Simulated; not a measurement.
# CaIn: energy less free atoms and pressure against volume scale

All results are calculated. Periodic Kohn-Sham DFT of a crystal at fixed atoms, scaled to volume_scale times the given cell; pressure positive in compression, energy less spherical unpolarised free atoms, largest_vzz the field gradient of largest size among the nuclei.

The cell before it is scaled or strained (space group Pm-3m, No. 221):
```
cell vectors (Å)
   3.8434     0.0000     0.0000
   0.0000     3.8434     0.0000
   0.0000     0.0000     3.8434
atoms (fractions of the cell vectors)
Ca  0.00000  0.00000  0.00000
In  0.50000  0.50000  0.50000
```

Settings of every row: method all-electron LAPW; functional LDA; relativity scalar; k mesh 9x9x9; filling fermi-dirac; smearing width 0.05 eV; basis error target 1 meV/atom; nucleus gaussian.

Atom start moment: 0 on all atoms.

Limits: the cell comes from a prototype or a list of computed structures and needn't be the stable phase.

| row | volume scale | V (Å³/atom) | energy less free atoms (eV/atom) | pressure (GPa) |
| --- | --- | --- | --- | --- |
| 1 | 0.9405 | 26.698 | ? | ? |
| 2 | 0.98 | 27.819 | -3.2577 | -2.546 |
| 3 | 1 | 28.386 | -3.2476 | -3.155 |
| 4 | 1.02 | 28.955 | -3.2354 | -3.694 |
| 5 | 1.06 | 30.09 | -3.2059 | -4.582 |

Question: what energy less free atoms and pressure should row 1 give?

Worked fit of energy less free atoms. Take u = (V_r/V)^(2/3) − 1 with V_r = 28.67 Å³ an atom, which is twice the finite (Eulerian) strain; such expansions in the strain, on which the Birch-Murnaghan equation of state is built, carry the rest volume and the bulk modulus. The shown rows have u = 0.02029, 0.00666, -0.00657, -0.03171. Least squares give energy less free atoms = −3.24175 − 0.9208 × u + 6.615 × u² eV/atom; a straight line predicts inner rows, each left out in turn, worse (root mean square 0.0028 against 3e-05 eV/atom). All shown rows lie on it to the printed digit. The withheld row has u = 0.04866, so the fit gives −3.24175 − 0.9208 × (0.04866) + 6.615 × (0.04866)² = -3.2709 eV/atom.

The calculation gave -3.2707 eV/atom. The fit lies 0.0002 eV/atom (0.31 % of the column's range) below it; its largest miss of a shown row is 0.0000 eV/atom. This row lies beyond the range of the fit.

Worked fit of pressure. Take u = (V_r/V)^(2/3) − 1 with V_r = 28.67 Å³ an atom, which is twice the finite (Eulerian) strain; such expansions in the strain, on which the Birch-Murnaghan equation of state is built, carry the rest volume and the bulk modulus. The shown rows have u = 0.02029, 0.00666, -0.00657, -0.03171. Least squares give pressure = −3.4325 + 40.784 × u + 143.07 × u² GPa; a straight line predicts inner rows, each left out in turn, worse (root mean square 0.06 against 0.00084 GPa). All shown rows lie on it to the printed digit. The withheld row has u = 0.04866, so the fit gives −3.4325 + 40.784 × (0.04866) + 143.07 × (0.04866)² = -1.109 GPa.

The calculation gave -1.104 GPa. The fit lies 0.005 GPa (0.14 % of the column's range) below it; its largest miss of a shown row is 0.000 GPa. This row lies beyond the range of the fit.

Cost: 5 timed runs behind this (inputs of 2 atoms) took 5.8 to 11 s of wall time each (median 5.9 s), on one thread (processor not recorded). The program was a development build.
